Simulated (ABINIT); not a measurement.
Runs of ABINIT 10.8.3 (patched build) on CaC2. The structure is tetragonal, space group I4/mmm (No. 139). The conventional cell has a = 3.869 Å, b = 3.869 Å, c = 6.404 Å, α = 90.00°, β = 90.00°, γ = 90.00°. Ca (site symmetry 4/mmm) has 10 C at 2.58 to 2.81 Å as nearest neighbours. C (site symmetry 4mm) has 1 C at 1.25 Å as nearest neighbours. The cell comes from a database or a generator and needn't be the stable form of this composition.

| task | level | potentials or basis | cell | k mesh | cutoff (eV) | smearing | cell freedom (optcell) | optimiser (ionmov) | cutoff smearing ecutsm (Ha) | force stop (Ha/bohr) | bands in the sums | gap on the mesh (eV) | pressure (GPa) | relaxed volume (Å³/atom) | largest force (eV/Å) |
| --- | --- | --- | --- | --- | --- | --- | --- | --- | --- | --- | --- | --- | --- | --- | --- |
| relaxation of cell and atoms | LDA | PseudoDojo NC SR LDA v0.4.1 standard | relaxed | 8 × 8 × 8 | 1116 | fermi-dirac 0.05 eV | 2 | 2 | 0.5 | 2e-05 | - | (c) | 0.0 | 14.78 | - |
| single point | PBEsol | PseudoDojo NC SR PBEsol v0.4.1 standard | as given | 8 × 8 × 8 | 1116 | fermi-dirac 0.05 eV | - | - | - | - | - | 1.21 | -1.2 | - | 0.76 |
| single point | PBEsol | PseudoDojo NC SR PBEsol v0.4.1 standard | as given | 8 × 8 × 8 | 1007 | fermi-dirac 0.05 eV | - | - | - | - | - | 1.21 | -1.4 | - | 0.76 |
| optical spectrum | LDA | PseudoDojo NC SR LDA v0.4 stringent | as given | 12 × 12 × 12 | 1007 | fixed | - | - | - | - | 15 | - | -4.5 | - | (a) |
| relaxation of cell and atoms | PBEsol | PseudoDojo NC SR PBEsol v0.4.1 standard | relaxed | 8 × 8 × 8 | 1116 | fermi-dirac 0.05 eV | 2 | 2 | 0.5 | 2e-05 | - | 1.04 | 0.0 | (b) | - |

Alike in all rows: no spin polarisation.

Task: Estimate the missing entries.

Result: (a) 0.27; (b) 15.42; (c) 0.86.

Caveats: spectra need much finer meshes, so this one isn't converged (some runs).

A k mesh can miss the band edges.

Not every run made on this cell is shown here.

Cost: 5 timed runs behind this (inputs of 3 atoms) took 49 s to 24 min of wall time each (median 10 min), on one thread of various AMD EPYC and Arm Neoverse processors. For example: PBEsol single point (2 runs), 49 s to 4.4 min each; LDA cell relaxation, 19 min; PBEsol cell relaxation, 24 min. Launch command of the longest: `abinit run.abi > log 2>&1`. This isn't a like-for-like benchmark. The hosts were shared with other jobs, which can slow a run.
